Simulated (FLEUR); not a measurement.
# CsAu (Pm-3m) in FLEUR: notebook, part 2 of 2

FLEUR MaX-R8.1 (patched build s14). The steps go on from the part before.

### Step 3. Single point, PBEsol

File inp.xml:

```xml
<?xml version="1.0" encoding="UTF-8" standalone="no"?>
<fleurInput fleurInputVersion="0.39">
   <comment>
      CsAu                                                                                                
   </comment>
   <calculationSetup>
      <cutoffs Kmax="4.1" Gmax="12.7" GmaxXC="12.7" numbands="0"/>
      <scfLoop itmax="60" minDistance="0.00001" maxIterBroyd="15" imix="Anderson" alpha="0.05" precondParam="0.0" spinf="2.0" sdNocoIR="T"/>
      <coreElectrons ctail="T" frcor="F" kcrel="0" coretail_lmax="0"/>
      <xcFunctional name="PBEs" relativisticCorrections="F"/>
      <magnetism jspins="1"/>
      <soc l_soc="F" theta="0.0" phi="0.0" spav="F"/>
      <expertModes spex="0" secvar="F"/>
      <geometryOptimization l_f="T" forcealpha="1.0" forcemix="BFGS" epsdisp="0.0005" epsforce="0.0002"/>
      <ldaU l_linMix="F" mixParam="0.05" spinf="1.0"/>
   </calculationSetup>
   <cell>
      <bzIntegration valenceElectrons="38.0" mode="hist" fermiSmearingEnergy="0.00183747">
         <kPointListSelection listName="default-1"/>
         <!-- k-points included here -->
         <xi:include xmlns:xi="http://www.w3.org/2001/XInclude" href="kpts.xml"> </xi:include>
      </bzIntegration>
      <!-- symmetry operations included here -->
      <xi:include xmlns:xi="http://www.w3.org/2001/XInclude" href="sym.xml"> </xi:include>
      <bulkLattice scale="1.0">
         <bravaisMatrix>
            <row-1>    8.0464538385467996     0.0000000000000000     0.0000000000000000</row-1>
            <row-2>    0.0000000000000000     8.0464538385467996     0.0000000000000000</row-2>
            <row-3>    0.0000000000000000     0.0000000000000000     8.0464538385467996</row-3>
         </bravaisMatrix>
      </bulkLattice>
   </cell>
   <atomSpecies>
      <species name="Gold (Au)" element="Au" atomicNumber="79">
         <mtSphere radius="2.66" gridPoints="879" logIncrement="0.015"/>
         <atomicCutoffs lmax="10" lnonsphr="10"/>
         <electronConfig flipSpins="F">
            <coreConfig>(1s1/2) (2s1/2) (2p1/2) (2p3/2) (3s1/2) (3p1/2) (3p3/2) (4s1/2) (3d3/2) (3d5/2) (4p1/2) (4p3/2) (4d3/2) (4d5/2) (4f5/2) (4f7/2)</coreConfig>
            <valenceConfig>(5s1/2) (5p1/2) (5p3/2) (6s1/2) (5d3/2) (5d5/2)</valenceConfig>
            <stateOccupation state="(6s1/2)" spinUp="0.500000" spinDown="0.500000"/>
         </electronConfig>
         <energyParameters s="6" p="6" d="5" f="5"/>
         <lo type="SCLO" l="0" n="5" eDeriv="0"/>
         <lo type="SCLO" l="1" n="5" eDeriv="0"/>
         <lo type="SCLO" l="1" n="5" eDeriv="1"/>
         <lo type="SCLO" l="2" n="5" eDeriv="2"/>
         <lo type="SCLO" l="3" n="5" eDeriv="2"/>
      </species>
      <species name="Cesium (Cs)" element="Cs" atomicNumber="55">
         <mtSphere radius="2.66" gridPoints="879" logIncrement="0.015"/>
         <atomicCutoffs lmax="10" lnonsphr="10"/>
         <electronConfig flipSpins="F">
            <coreConfig>(1s1/2) (2s1/2) (2p1/2) (2p3/2) (3s1/2) (3p1/2) (3p3/2) (4s1/2) (3d3/2) (3d5/2) (4p1/2) (4p3/2)</coreConfig>
            <valenceConfig>(5s1/2) (4d3/2) (4d5/2) (5p1/2) (5p3/2) (6s1/2)</valenceConfig>
            <stateOccupation state="(6s1/2)" spinUp="0.500000" spinDown="0.500000"/>
         </electronConfig>
         <energyParameters s="6" p="5" d="4" f="4"/>
         <lo type="SCLO" l="0" n="5" eDeriv="0"/>
         <lo type="HELO" l="1" n="6" eDeriv="0"/>
         <lo type="HELO" l="1" n="6" eDeriv="1"/>
         <lo type="HELO" l="2" n="5" eDeriv="0"/>
         <lo type="HELO" l="2" n="5" eDeriv="1"/>
         <lo type="SCLO" l="3" n="4" eDeriv="2"/>
      </species>
   </atomSpecies>
   <atomGroups>
      <atomGroup species="Gold (Au)">
         <relPos label="                   1">.0000000000 .0000000000 .0000000000</relPos>
         <force calculate="T" relaxXYZ="TTT"/>
      </atomGroup>
      <atomGroup species="Cesium (Cs)">
         <relPos label="                   2">1.000/2.000 1.000/2.000 1.000/2.000</relPos>
         <force calculate="T" relaxXYZ="TTT"/>
      </atomGroup>
   </atomGroups>
   <output dos="F" band="F" slice="F">
      <checks vchk="F" cdinf="F"/>
      <bandDOS minEnergy="-.5*Htr" maxEnergy="0.5*Htr" sigma="0.015" storeEVData="T"/>
      <vacuumDOS vacdos="F" integ="F" star="F" nstars="0" locx1="0.0" locy1="0.0" locx2="0.0" locy2="0.0" nstm="0" tworkf="0.0"/>
      <unfoldingBand unfoldBand="F" supercellX="1" supercellY="1" supercellZ="1"/>
      <plotting iplot="0" polar="F">
         <plot TwoD="T" vec1="  1.0  0.0  0.0" vec2="  0.0  1.0  0.0" vec3="  0.0  0.0  1.0" zero="  0.0  0.0  0.0" file="plot"/>
      </plotting>
      <chargeDensitySlicing numkpt="0" minEigenval="0.0" maxEigenval="0.0" nnne="0" pallst="F"/>
      <specialOutput eonly="F"/>
      <moessbauerParams electricFieldGradient="T" isomerShift="T" coreHyperfine="T" valenceHyperfine="T"/>
      <magneticCircularDichroism mcd="F" energyLo="-10.0" energyUp="0.0"/>
   </output>
  <!-- We include the file relax.xml here to enable relaxations (see documentation) -->
  <xi:include xmlns:xi="http://www.w3.org/2001/XInclude" href="relax.xml"> <xi:fallback/> </xi:include>
</fleurInput>
```

File crystal.txt:

```
CsAu
&input cartesian=F /
4.2580000000  0.0000000000  0.0000000000
0.0000000000  4.2580000000  0.0000000000
0.0000000000  0.0000000000  4.2580000000
1.8897261246
1.0 1.0 1.0

2
79 0.0000000000  0.0000000000  0.0000000000
55 0.5000000000  0.5000000000  0.5000000000

&kpt div1=6 div2=6 div3=6 gamma=T /
```

Potentials or basis: all-electron, FLAPW.

Launch:

```console
> inpgen -f crystal.txt -profile fastHighL
> # inp.xml edited to the form shown
> fleur_MPI
```

Standard output:

```text
Welcome to FLEUR        (www.flapw.de)
      MaX-Release 8.1          (www.max-centre.eu)

 ========== k-point set info ==========
 Selected k-point list: default-1
 k-point list type: mesh
 6 x 6 x 6
 Number of k points: 20

 ------------Calculation Setup---------------------------
 Number of MPI-tasks      :            1
 Number of PE/node        :            1
 Number of OMP-threads    :            1
 Most efficient MPI parallelization for:
           1           2           4           5          10          20
 Additional eigenvalue parallelization possible
 Number of basis functions:          708
 Approximate size of matrices (H+S) per k-point:         0.007 GB
 --------------------------------------------------------
 Iteration:     1   Distance:       5.96239543 me/bohr^3
 Iteration:     2   Distance:       5.51231765 me/bohr^3
 Iteration:     3   Distance:       2.25224408 me/bohr^3
 Iteration:     4   Distance:       0.53145571 me/bohr^3
 Iteration:     5   Distance:       0.33106184 me/bohr^3
 Iteration:     6   Distance:       0.18821136 me/bohr^3
 Iteration:     7   Distance:       0.05245753 me/bohr^3
 Iteration:     8   Distance:       0.02572305 me/bohr^3
 Iteration:     9   Distance:       0.01033027 me/bohr^3
 Iteration:    10   Distance:       0.00313148 me/bohr^3
 Iteration:    11   Distance:       0.00393054 me/bohr^3
 Iteration:    12   Distance:       0.00018536 me/bohr^3
 Iteration:    13   Distance:       0.00062553 me/bohr^3
 Iteration:    14   Distance:       0.00002420 me/bohr^3
 Iteration:    15   Distance:       0.00000143 me/bohr^3

 ********************************************************************
 Run finished successfully
 Stop message:
   Structural relaxation: Done
 ********************************************************************
```

out.xml (last iteration):

```text
<iteration numberForCurrentRun="   16" overallNumber="   16">
         <energyParameters units="Htr">
            <atomicEP atomType="1" spin="1" branch="6s" branchLowest="-3.63" branchHighest="1.03" value="0.0999727255"/>
            <atomicEP atomType="1" spin="1" branch="6p" branchLowest="-1.83" branchHighest="1.85" value="0.2935467573"/>
            <atomicEP atomType="1" spin="1" branch="5d" branchLowest="-11.60" branchHighest="0.25" value="0.1143648855"/>
            <atomicEP atomType="1" spin="1" branch="5f" branchLowest="-2.64" branchHighest="2.17" value="0.5962703868"/>
            <loAtomicEP atomType="1" spin="1" branch="5s" branchLowest="-26.41" branchHighest="-3.63" value="-3.6322454269"/>
            <loAtomicEP atomType="1" spin="1" branch="5p" branchLowest="-19.67" branchHighest="-1.83" value="-1.8894357184"/>
            <loAtomicEP atomType="1" spin="1" branch="5p" branchLowest="-19.67" branchHighest="-1.83" value="-1.8894357184"/>
            <loAtomicEP atomType="1" spin="1" branch="5d" branchLowest="-11.60" branchHighest="0.25" value="0.0961205000"/>
            <loAtomicEP atomType="1" spin="1" branch="5f" branchLowest="-2.64" branchHighest="2.17" value="0.5962616555"/>
[... 135 lines left out ...]
            </atomTypeDependentContributions>
            <atomTypeDependentContributions atomType="2">
               <electronNucleiInteractionDifferentMTs value="9452.8985480523"/>
               <MadelungTerm value="-26.7525482032"/>
            </atomTypeDependentContributions>
            <tkbTimesEntropy value="0.0000000000"/>
            <freeEnergy value="-26829.8438917659"/>
            <extrapolationTo0K value="-26829.8438917659"/>
         </totalEnergy>
         <totalForcesOnRepresentativeAtoms units="Htr/bohr">
            <forceTotal atomType="1" x="0.000000" y="0.000000" z="0.000000" F_x="0.00000000" F_y="0.00000000" F_z="0.00000000"/>
            <forceTotal atomType="2" x="4.023227" y="4.023227" z="4.023227" F_x="0.00000000" F_y="0.00000000" F_z="0.00000000"/>
         </totalForcesOnRepresentativeAtoms>
      </iteration>
```

It took 2.8 min on 1 thread of AMD EPYC, shared host; peak memory 0.08 GiB.

What came out:

```yaml
Free_energy: -730077.2451 eV
Band_gap_on_the_k_mesh: 0.90 eV, indirect (least direct gap 1.53 eV)
Valence_electrons_inside_the_program's_atomic_spheres: Au 17.81; Cs 16.73 (radii Au 2.66, Cs 2.66 bohr)
```

Core levels (eV from the Fermi level):
| atom | levels |
| --- | --- |
| 1 Au | 1s1/2 -80624.7, 2s1/2 -14210.8, 2p1/2 -13626.3, 2p3/2 -11791.4, 3s1/2 -3350.3, 3p1/2 -3087.8, 3p3/2 -2682.9, 4s1/2 -723.5, 3d3/2 -2247.6, 3d5/2 -2160.5, 4p1/2 -611.6, 4p3/2 -514.4, 4d3/2 -331.5, 4d5/2 -313.4, 4f5/2 -78.8, 4f7/2 -75.0 |
| 2 Cs | 1s1/2 -35749.7, 2s1/2 -5601.6, 2p1/2 -5270.0, 2p3/2 -4918.0, 3s1/2 -1160.1, 3p1/2 -1021.6, 3p3/2 -954.2, 4s1/2 -214.4, 3d3/2 -710.6, 3d5/2 -696.3, 4p1/2 -164.7, 4p3/2 -150.9 |

Caveat: spin-orbit coupling is left out, which moves the levels of the heavy elements. A hybrid or GW would open this gap; PBEsol tends to underestimate it.

### Step 4. Single point, PBEsol (atoms moved at random, drawn with an rms of 0.05 Å)

inp.xml, as its differences from that of step 3:

```diff
@@ -67,3 +67,3 @@
       <atomGroup species="Gold (Au)">
-         <relPos label="                   1">.0000000000 .0000000000 .0000000000</relPos>
+         <relPos label="                   1">-.0094230000 -.0049840000 .0034270000</relPos>
          <force calculate="T" relaxXYZ="TTT"/>
@@ -71,3 +71,3 @@
       <atomGroup species="Cesium (Cs)">
-         <relPos label="                   2">1.000/2.000 1.000/2.000 1.000/2.000</relPos>
+         <relPos label="                   2">-.4983140000 -.4942020000 .4897180000</relPos>
          <force calculate="T" relaxXYZ="TTT"/>
```

crystal.txt, as its differences from that of step 3:

```diff
@@ -9,4 +9,4 @@
 2
-79 0.0000000000  0.0000000000  0.0000000000
-55 0.5000000000  0.5000000000  0.5000000000
+79 -0.0094230000  -0.0049840000  0.0034270000
+55 0.5016860000  0.5057980000  0.4897180000
```

Potentials or basis: all-electron, FLAPW.

Launch:

```console
> inpgen -f crystal.txt -profile fastHighL
> # inp.xml edited to the form shown
> fleur_MPI
```

Standard output:

```text
Welcome to FLEUR        (www.flapw.de)
      MaX-Release 8.1          (www.max-centre.eu)

 ========== k-point set info ==========
 Selected k-point list: default-1
 k-point list type: mesh
 6 x 6 x 6
 Number of k points: 112

 ------------Calculation Setup---------------------------
 Number of MPI-tasks      :            1
 Number of PE/node        :            1
 Number of OMP-threads    :            1
 Most efficient MPI parallelization for:
           1           2           4           7           8          14          16          28          56         112
 Additional eigenvalue parallelization possible
 Number of basis functions:          708
 Approximate size of matrices (H+S) per k-point:         0.015 GB
 --------------------------------------------------------
 Iteration:     1   Distance:       5.96559682 me/bohr^3
 Iteration:     2   Distance:       5.51487285 me/bohr^3
 Iteration:     3   Distance:       2.25489476 me/bohr^3
 Iteration:     4   Distance:       0.53225519 me/bohr^3
 Iteration:     5   Distance:       0.32960501 me/bohr^3
 Iteration:     6   Distance:       0.18749629 me/bohr^3
 Iteration:     7   Distance:       0.05151015 me/bohr^3
 Iteration:     8   Distance:       0.02653009 me/bohr^3
 Iteration:     9   Distance:       0.01120197 me/bohr^3
 Iteration:    10   Distance:       0.00284543 me/bohr^3
 Iteration:    11   Distance:       0.00247587 me/bohr^3
 Iteration:    12   Distance:       0.00206751 me/bohr^3
 Iteration:    13   Distance:       0.00053711 me/bohr^3
 Iteration:    14   Distance:       0.00009814 me/bohr^3
 Iteration:    15   Distance:       0.00002462 me/bohr^3
 Iteration:    16   Distance:       0.00002091 me/bohr^3
 Iteration:    17   Distance:       0.00000925 me/bohr^3
 Reset of history

 ********************************************************************
 Run finished successfully
 Stop message:
   Structural relaxation: new displacements generated
 ********************************************************************
```

Wall time 35 min (1 thread of AMD EPYC, shared host); peak memory 0.26 GiB.

What came out:

* Free energy: -730077.2422 eV
* Largest force: 0.065 eV/Å
* Band gap on the k mesh: 0.91 eV, indirect (least direct gap 1.55 eV)
* Valence electrons inside the program's atomic spheres: Au 17.81; Cs 16.73 (radii Au 2.66, Cs 2.66 bohr)

Forces on the atoms (eV/Å):
```
Au   0.035  0.034 -0.043
Cs  -0.035 -0.034  0.043
```

Levels at points of the mesh, in eV from the valence-band top:
```tsv
k point	band 17	band 18	band 19	band 20	band 21	band 22
(0.00, 0.00, 0.00)	-2.07	-2.07	-2.07	4.01	4.01	6.47
(0.00, 0.00, 0.50)	-2.05	-2.04	-0.87	0.91	4.01	4.48
(0.00, 0.50, 0.00)	-2.05	-2.04	-0.87	0.91	4.01	4.48
(0.00, 0.50, 0.50)	-2.23	-1.84	-1.13	3.51	3.52	4.47
(0.50, 0.00, 0.00)	-2.05	-2.04	-0.87	0.91	4.01	4.48
(0.50, 0.00, 0.50)	-2.23	-1.84	-1.13	3.51	3.52	4.47
(0.50, 0.50, 0.00)	-2.23	-1.84	-1.14	3.51	3.52	4.46
(0.50, 0.50, 0.50)	-1.83	-1.83	0.00	1.55	1.55	1.57
```

Core levels (eV from the Fermi level):
| atom | levels |
| --- | --- |
| 1 Au | 1s1/2 -80624.7, 2s1/2 -14210.8, 2p1/2 -13626.3, 2p3/2 -11791.4, 3s1/2 -3350.3, 3p1/2 -3087.8, 3p3/2 -2682.9, 4s1/2 -723.5, 3d3/2 -2247.6, 3d5/2 -2160.5, 4p1/2 -611.6, 4p3/2 -514.4, 4d3/2 -331.5, 4d5/2 -313.4, 4f5/2 -78.8, 4f7/2 -75.0 |
| 2 Cs | 1s1/2 -35749.7, 2s1/2 -5601.5, 2p1/2 -5270.0, 2p3/2 -4918.0, 3s1/2 -1160.1, 3p1/2 -1021.6, 3p3/2 -954.1, 4s1/2 -214.4, 3d3/2 -710.6, 3d5/2 -696.3, 4p1/2 -164.7, 4p3/2 -150.9 |

Caveat: spin-orbit coupling is left out, which moves the levels of the heavy elements. A k mesh can miss the band edges.

### Step 5. Summary

| level | cell | k mesh | max iterations | density convergence | gap on the mesh (eV) |
| --- | --- | --- | --- | --- | --- |
| HSE06 | as given | 4 × 4 × 4 | 30 | 0.0001 me/bohr^3 | 1.17 |
| PBEsol | as given | 6 × 6 × 6 | 60 | 1e-05 me/bohr^3 | 0.90 |
| PBEsol | atoms moved at random, drawn with an rms of 0.05 Å | 6 × 6 × 6 | 60 | 1e-05 me/bohr^3 | 0.91 |

Alike in all rows: task single point; potentials or basis all-electron, FLAPW; no spin polarisation; smearing fermi-dirac 0.05 eV; kmax 4.1 1/bohr.

Caveats: spin-orbit coupling is left out, which moves the levels of the heavy elements; core states are solved in the semilocal potential (some runs).

Compare energies only between runs with the same functional and basis.
